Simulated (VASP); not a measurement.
# YN (Fm-3m) in VASP: settings compared, part 2 of 2

VASP 6.6.1.

### 3 Relaxation of cell and atoms, PW91+D3(BJ)

INCAR

```
PREC = Accurate
ENCUT = 630
EDIFF = 1E-6
ISMEAR = -1
SIGMA = 0.02
LREAL = F
LASPH = T
NELM = 100
ALGO = Fast
ISIF = 3
LWAVE = F
LCHARG = F
GGA = 91
IVDW = 12
VDW_S6 = 1.0
VDW_S8 = 1.9598
VDW_A1 = 0.6319
VDW_A2 = 4.5718
IBRION = 2
NSW = 40
EDIFFG = -0.02
```

KPOINTS

```
Automatic mesh
0
Gamma
  9 9 9
```

POSCAR

```
YN
1.0
    0.0000000000      2.4385000000      2.4385000000
    2.4385000000      0.0000000000      2.4385000000
    2.4385000000      2.4385000000      0.0000000000
Y N
1 1
Cartesian
    0.0000000000      0.0000000000      0.0000000000
    2.4385000000      2.4385000000      2.4385000000
```

Potentials or basis: VASP PAW PBE potentials, release 64 (Y_sv_GW, N_GW).

Launch:

```bash
> cat potpaw_PBE.64/Y_sv_GW/POTCAR potpaw_PBE.64/N_GW/POTCAR > POTCAR
> mpirun -np 1 vasp_std > vasp.out
```

OUTCAR:

```text
PREC = Accurate
   ENCUT = 630
   EDIFF = 1E-6
   ISMEAR = -1
   LREAL = F
   LASPH = T
   NELM = 100
   ISIF = 3
   GGA = 91
   IVDW = 12
   IBRION = 2
   NSW = 40
   EDIFFG = -0.02
 IVDW          = 12

 ion  position               nearest neighbor table
   1  0.000  0.000  0.000-
   2  0.500  0.500  0.500-

  LATTYP: Found a face centered cubic cell.
 ALAT       =     4.8770000000

  Lattice vectors:

 A1 = (   0.0000000000,   2.4385000000,   2.4385000000)
 A2 = (   2.4385000000,   0.0000000000,   2.4385000000)
 A3 = (   2.4385000000,   2.4385000000,   0.0000000000)

Analysis of symmetry for initial positions (statically):
=====================================================================
 Subroutine PRICEL returns:
 Original cell was already a primitive cell.

 Routine SETGRP: Setting up the symmetry group for a
 face centered cubic supercell.

 Subroutine GETGRP returns: Found 48 space group operations
 (whereof 48 operations were pure point group operations)
 out of a pool of 48 trial point group operations.

The static configuration has the point symmetry O_h .

Analysis of symmetry for dynamics (positions and initial velocities):
=====================================================================
 Subroutine PRICEL returns:
 Original cell was already a primitive cell.

 Routine SETGRP: Setting up the symmetry group for a
 face centered cubic supercell.

 Subroutine GETGRP returns: Found 48 space group operations
 (whereof 48 operations were pure point group operations)
 out of a pool of 48 trial point group operations.

The dynamic configuration has the point symmetry O_h .

 Subroutine INISYM returns: Found 48 space group operations
 (whereof 48 operations are pure point group operations),
 and found     1 'primitive' translations

----------------------------------------------------------------------------------------

                                     Primitive cell

  volume of cell :      29.0000

  direct lattice vectors                    reciprocal lattice vectors
     0.000000000  2.438500000  2.438500000    -0.205044084  0.205044084  0.205044084
     2.438500000  0.000000000  2.438500000     0.205044084 -0.205044084  0.205044084
     2.438500000  2.438500000  0.000000000     0.205044084  0.205044084 -0.205044084

  length of vectors
     3.448559772  3.448559772  3.448559772     0.355146772  0.355146772  0.355146772

  position of ions in fractional coordinates (direct lattice)
     0.000000000  0.000000000  0.000000000
     0.500000000  0.500000000  0.500000000

  ion indices of the primitive-cell ions
   primitive index   ion index
                 1           1
                 2           2

----------------------------------------------------------------------------------------

 KPOINTS: Automatic mesh

Automatic generation of k-mesh.
 Grid dimensions read from file:
 generate k-points for:    9    9    9

 Generating k-lattice:

  Cartesian coordinates                     Fractional coordinates (reciprocal lattice)
    -0.022782676  0.022782676  0.022782676     0.111111111  0.000000000  0.000000000
     0.022782676 -0.022782676  0.022782676     0.000000000  0.111111111  0.000000000
     0.022782676  0.022782676 -0.022782676     0.000000000  0.000000000  0.111111111

  Length of vectors
     0.039460752  0.039460752  0.039460752

  Shift w.r.t. Gamma in fractional coordinates (k-lattice)
     0.000000000  0.000000000  0.000000000

 Subroutine IBZKPT returns following result:
 ===========================================

 Found     35 irreducible k-points:

 Following reciprocal coordinates:
            Coordinates               Weight
  0.000000  0.000000  0.000000      1.000000
  0.111111  0.000000  0.000000      8.000000
  0.222222  0.000000  0.000000      8.000000
  0.333333  0.000000  0.000000      8.000000
  0.444444  0.000000  0.000000      8.000000
  0.111111  0.111111  0.000000      6.000000
[... 27 lines left out ...]
 -0.333333  0.444444  0.111111     24.000000
 -0.333333  0.444444  0.222222     24.000000
   k-points           NKPTS =     35   k-points in BZ     NKDIM =     35   number of bands    NBANDS=     12
   number of dos      NEDOS =    301   number of ions     NIONS =      2
   total plane-waves  NPLWV =  21952
   dimension x,y,z NGX =    28 NGY =   28 NGZ =   28
   dimension x,y,z NGXF=    56 NGYF=   56 NGZF=   56
   ions per type =               1   1
   NGX,Y,Z   is equivalent  to a cutoff of  13.50, 13.50, 13.50 a.u.
   NGXF,Y,Z  is equivalent  to a cutoff of  27.00, 27.00, 27.00 a.u.
 SYSTEM =  unknown system
   PREC   = accura    normal or accurate (medium, high low for compatibility)
   ISTART =      0    job   : 0-new  1-cont  2-samecut
   ICHARG =      2    charge: 1-file 2-atom 10-const
   ISPIN  =      1    spin polarized calculation?
   LNONCOLLINEAR =      F non collinear calculations
   LSORBIT =      F    spin-orbit coupling
   LASPH  =      T    aspherical Exc in radial PAW
   ENCUT  =  630.0 eV  46.30 Ry    6.80 a.u.   7.06  7.06  7.06*2*pi/ulx,y,z
   NELM   =    100;   NELMIN=  2; NELMDL= -5     # of ELM steps
   EDIFF  = 0.1E-05   stopping-criterion for ELM
   LREAL  =      F    real-space projection
   EDIFFG = -.2E-01   stopping-criterion for IOM
   NSW    =     40    number of steps for IOM
   IBRION =      2    ionic relax: 0-MD 1-quasi-New 2-CG
   NFREE  =      1    steps in history (QN), initial steepest desc. (CG)
   ISIF   =      3    stress and relaxation
   ISYM   =      2    0-nonsym 1-usesym 2-fastsym
   POTIM  = 0.5000    time-step for ionic-motion
   TEBEG  =    0.0;   TEEND  =   0.0 temperature during run
   PSTRESS=    0.0 pullay stress
   NELECT =      16.0000    total number of electrons
   NUPDOWN=      -1.0000    fix difference up-down
   EMIN   =  10.00;   EMAX   =-10.00  energy-range for DOS
   EFERMI =   0.00;   METHOD = LEGACY
   ISMEAR =    -1;   SIGMA  =   0.02  broadening in eV -4-tet -1-fermi 0-gaus
   EFERMI_NEDOS =   21; number of points for ismear=-14 and -15
   IALGO  =     68    algorithm
   IMIX   =      4    mixing-type and parameters
     AMIX     =   0.40;   BMIX     =  1.00
     AMIX_MAG =   1.60;   BMIX_MAG =  1.00
  volume/ion in A,a.u.               =      14.50        97.85
  Fermi-wavevector in a.u.,A,eV,Ry     =   1.342710  2.537353 24.529520  1.802869
  Thomas-Fermi vector in A             =   2.470842
   LORBIT       =      0    0 simple, 1 ext, 2 COOP (PROOUT), +10 PAW based schemes
   GGA     = 91    functional components
   LHFCALC =     F    Hartree Fock is set to
   AEXX    =    0.0000 exact exchange contribution
   IVDW    =    12    specifies the selected vdW correction
   LEPSILON=     F    determine dielectric tensor
   LRPA    =     F    only Hartree local field effects (RPA)
 conjugate gradient relaxation of ions
 non-spin polarized calculation
 RMM-DIIS sequential band-by-band and
  energy-cutoff  :      630.00
  volume of cell :       29.00
 maximum number of plane-waves:      1051
   NGX = 15   NGY = 15   NGZ = 15

--------------------------------------- Ionic step        1  -------------------------------------------

 number of electron      15.9999996 magnetization

 Free energy of the ion-electron system (eV)
  ---------------------------------------------------
  ext. energy  EPLUGINS =         0.00000000
  ---------------------------------------------------
  free energy    TOTEN  =       -20.46608004 eV

  energy without entropy =      -20.46607290  energy(sigma->0) =      -20.46607647

------------------------ aborting loop because EDIFF is reached ----------------------------------------

 Edisp (eV)   -0.42986

 E8    (eV) :    -0.2473

  FORCE on cell =-STRESS in cart. coord.  units (eV):
  Direction    XX          YY          ZZ          XY          YZ          ZX
  --------------------------------------------------------------------------------------
  -------------------------------------------------------------------------------------
  Total       0.04026     0.04026     0.04026     0.00000    -0.00000     0.00000
  in kB       2.22426     2.22426     2.22426     0.00000    -0.00000     0.00000
  external pressure =        2.22 kB  Pullay stress =        0.00 kB
[... 61 lines left out ...]
  energy  without entropy=      -20.8959105093  energy(sigma->0) =      -20.89591386

--------------------------------------- Ionic step        3  -------------------------------------------

 number of electron      15.9999996 magnetization

 Free energy of the ion-electron system (eV)
  ---------------------------------------------------
  ext. energy  EPLUGINS =         0.00000000
  ---------------------------------------------------
  free energy    TOTEN  =       -20.46666344 eV

  energy without entropy =      -20.46665638  energy(sigma->0) =      -20.46665991

 E-fermi :   7.7285     XC(G=0): -11.3026

 val. band max:        7.6123751867   @ k =   0.0000   0.0000   0.0000
 cond. band min:       7.8585801954   @ k =   0.4444   0.4444   0.0000
 fundamental gap:      0.2462050087
 Fermi energy:         7.7285312361

 k-point     1 :       0.0000    0.0000    0.0000
  band No.  band energies     occupation
      1     -33.0722      2.00000
      2     -12.7890      2.00000
      3     -12.7890      2.00000
      4     -12.7890      2.00000
      5      -5.2534      2.00000
      6       7.6124      1.99401
      7       7.6124      1.99401
      8       7.6124      1.99401
      9      10.7516      0.00000
     10      10.7516      0.00000
     11      10.7516      0.00000
     12      11.8892      0.00000
[... 541 lines left out ...]
  FREE ENERGIE OF THE ION-ELECTRON SYSTEM (eV)
  ---------------------------------------------------
  free  energy   TOTEN  =       -20.8959589081 eV

  energy  without entropy=      -20.8959518516  energy(sigma->0) =      -20.89595538

 reached required accuracy - stopping structural energy minimisation
```

OSZICAR:

```text
N       E                     dE             d eps       ncg     rms          rms(c)
DAV:   1     0.130273279368E+03    0.13027E+03   -0.92979E+03   840   0.150E+03
DAV:   2    -0.157886306002E+02   -0.14606E+03   -0.13134E+03  1272   0.442E+02
DAV:   3    -0.251548425049E+02   -0.93662E+01   -0.92272E+01  1160   0.102E+02
[... 23 lines left out ...]
DAV:   1    -0.204668894148E+02    0.45263E-03   -0.83455E-03  1044   0.142E+00    0.164E-01
RMM:   2    -0.204666989073E+02    0.19051E-03   -0.29715E-04   840   0.233E-01    0.475E-02
RMM:   3    -0.204666618884E+02    0.37019E-04   -0.19448E-04   840   0.127E-01    0.209E-02
RMM:   4    -0.204666627224E+02   -0.83399E-06   -0.28505E-05   896   0.598E-02    0.136E-02
RMM:   5    -0.204666634376E+02   -0.71512E-06   -0.49136E-06   710   0.286E-02
   3 F= -.20895959E+02 E0= -.20895955E+02  d E =-.229992E-04
```

Wall time 19 s (1 thread of Intel Xeon 6975P-C (Granite Rapids), shared host); peak memory 0.19 GiB.

Results:

| Quantity | Value |
| --- | --- |
| Free energy | -20.8960 eV |
| Relaxed volume | 14.52 Å³/atom |
| Relaxed cell | a = 3.450 Å, b = 3.450 Å, c = 3.450 Å, α = 60.00°, β = 60.00°, γ = 60.00° |
| Space group after relaxing (to 0.05 Å) | Fm-3m (No. 225) |
| Energy gained by relaxing | 0.0 meV/atom |
| Ionic steps | 3 |
| Pressure after relaxing | 0.0 GPa |
| Band gap on the k mesh | 0.25 eV, indirect (least direct gap 0.64 eV) |
| Dispersion energy per atom | -0.215 eV |

Final structure:
```
CELL_PARAMETERS angstrom
0.00000 2.43954 2.43954
2.43954 0.00000 2.43954
2.43954 2.43954 0.00000
ATOMIC_POSITIONS crystal
Y 0.00000 0.00000 0.00000
N 0.50000 0.50000 0.50000
```

Levels at points of the mesh, in eV from the valence-band top:
```
           k point  band 5  band 6  band 7  band 8  band 9  band 10  band 11  band 12
(0.00, 0.00, 0.00)  -12.87    0.00    0.00    0.00    3.14     3.14     3.14     4.28
```

Caveat: the PAW data sets were made with another functional, which shifts forces and pressure a little; an odd mesh through Γ misses points on the zone boundary, where band edges often lie.

### 4 Single point, PBE

INCAR

```
ALGO     = Normal         # electronic algorithm
EDIFF    = 1E-7           # SCF threshold, eV
ENCUT    = 450            # plane-wave cutoff, eV
GGA      = PE             # functional
ISIF     = 2              # what is computed and relaxed
ISMEAR   = 0              # smearing method
LASPH    = T              # aspherical terms in the spheres
LCHARG   = F              # write CHGCAR
LREAL    = F              # projectors in reciprocal space
LWAVE    = F              # write WAVECAR
NELM     = 80             # most SCF steps
PREC     = Accurate       # precision mode
SIGMA    = 0.02           # smearing width, eV
```

KPOINTS

```
k-points
0
Gamma
  5 5 5
```

Edit POSCAR of step 3 so:

```diff
@@ -7,4 +7,4 @@
 1 1
-Cartesian
+Direct
     0.0000000000      0.0000000000      0.0000000000
-    2.4385000000      2.4385000000      2.4385000000
+    0.5000000000      0.5000000000      0.5000000000
```

Launch:

```bash
> cat potpaw_PBE.64/Y_sv_GW/POTCAR potpaw_PBE.64/N_GW/POTCAR > POTCAR
> mpirun -np 1 vasp_std > vasp.out
```

Run time: 5.6 s. Hardware: 1 thread of Intel Xeon Platinum 8488C (Sapphire Rapids), shared host; peak memory 0.14 GiB.

The run converged. Its results:

| Property | Result |
| --- | --- |
| Free energy | -20.3463 eV |
| Band gap on the k mesh | 0.34 eV, indirect (least direct gap 0.78 eV) |

Levels at points of the mesh, in eV from the valence-band top:
| k point | band 6 | band 7 | band 8 | band 9 | band 10 | band 11 |
| --- | --- | --- | --- | --- | --- | --- |
| (0.00, 0.00, 0.00) | 0.00 | 0.00 | 0.00 | 3.12 | 3.12 | 3.12 |

Caveat: the k mesh is coarse (spacing up to 0.45 Å⁻¹), so the values aren't converged; the cutoff is under 1.25 times the usual one of these potentials, so pressure, stress and relaxed cells hold a basis-set (Pulay) error; an odd mesh through Γ misses points on the zone boundary, where band edges often lie. A hybrid or GW would open this gap; PBE tends to underestimate it.

### 5 Summary

```tsv
task	level	potentials or basis	cell	k mesh	cutoff (eV)	smearing	mesh quality	gap on the mesh (eV)	pressure (GPa)
single point	PBE+TS	VASP PAW PBE potentials, release 64 (Y_sv, N)	as given	9 × 9 × 9	520	tetrahedron	not flagged	0.24	-4.2
relaxation of cell and atoms	PW91+D3(BJ)	VASP PAW PBE potentials, release 64 (Y_sv_GW, N_GW)	relaxed	9 × 9 × 9	630	fermi-dirac 0.02 eV	not flagged	0.25	0.0
single point	PBE	VASP PAW PBE potentials, release 64 (Y_sv_GW, N_GW)	as given	5 × 5 × 5	450	gaussian 0.02 eV	coarse	0.34	-
```

Alike in all rows: no spin polarisation.

Caveats: some runs use coarse meshes; an odd mesh through Γ misses points on the zone boundary, where band edges often lie; the PAW data sets were made with another functional, which shifts forces and pressure a little (some runs); the cutoff is under 1.25 times the usual one of these potentials, so pressure, stress and relaxed cells hold a basis-set (Pulay) error (some runs).

Absolute energies hang on the potentials; compare differences alone.
